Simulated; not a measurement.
ScF₃: field gradients at two levels of theory

Cell: an entry of the Crystallography Open Database (COD; perhaps a calculated or model structure), taken as it stands.

```cif
data_ScF3
_symmetry_space_group_name_H-M 'R-3c:H'
_symmetry_Int_Tables_number 167
_cell_length_a 5.2444
_cell_length_b 5.2444
_cell_length_c 14.1092
_cell_angle_alpha 90.000
_cell_angle_beta 90.000
_cell_angle_gamma 120.000
loop_
_atom_site_label
_atom_site_type_symbol
_atom_site_symmetry_multiplicity
_atom_site_Wyckoff_symbol
_atom_site_fract_x
_atom_site_fract_y
_atom_site_fract_z
Sc Sc 6 b 0.0000 0.0000 0.5000
F F 18 e 0.9356 0.2690 0.4167
```

One atom of each set is listed; the run and its k-mesh use a cell of 8 atoms with edges of 5.59, 5.59, 5.59 Å.

First run. Computed with an electronic-structure code: DFT, PBE, plane waves and PAW, scalar-relativistic, 420 eV cutoff, Γ-centred 8×8×8 k-points, Fermi–Dirac smearing 0.01 eV.

```json
{"site": "Sc", "V_zz (10²¹ V/m²)": "-0.89", "η": "0.00"}
{"site": "F", "V_zz (10²¹ V/m²)": "5.01", "η": "0.16"}
```

Second run. The same atoms and settings, except that the functional is r2SCAN and the cutoff is 500 eV.

(1) Given the first result, estimate the second.

Answers

(1) 

```
site   V_zz     η  change of V_zz
  Sc  -0.87  0.00           +0.02
   F   4.76  0.17           -0.25
```

The largest change of V_zz is on F, from 5.01 to 4.76. In per cent, |V_zz| changes by -2 on Sc, -5 on F (all sites that start above 0.5).

For the first run: The calculated pressure of 8 GPa (PBE) comes partly from the unrelaxed atoms: it is 3.0 GPa once they are relaxed in the same cell. The largest force is 0.3 eV/Å, so the atoms aren't at the calculated equilibrium and relaxing them would move these values.
For the second run: The calculated pressure of 5 GPa (r2SCAN) comes largely from the unrelaxed atoms: it is 1.0 GPa once they are relaxed in the same cell. The values hang on the deposited positions: relaxing the atoms moves V_zz on Sc from -0.87 to -0.46.

Run times: 4 timed runs behind this (inputs of 8 atoms) took 20 s to 2.2 min of wall time each, on one thread of Arm Neoverse V1. Launch command: `dft run input.yaml --threads 1 --pin off --max-ram 3072MiB --backend cpu --events-out ev --progress --plain --runs-dir out`. The hosts were shared, so the times are rough. The program was a development build.
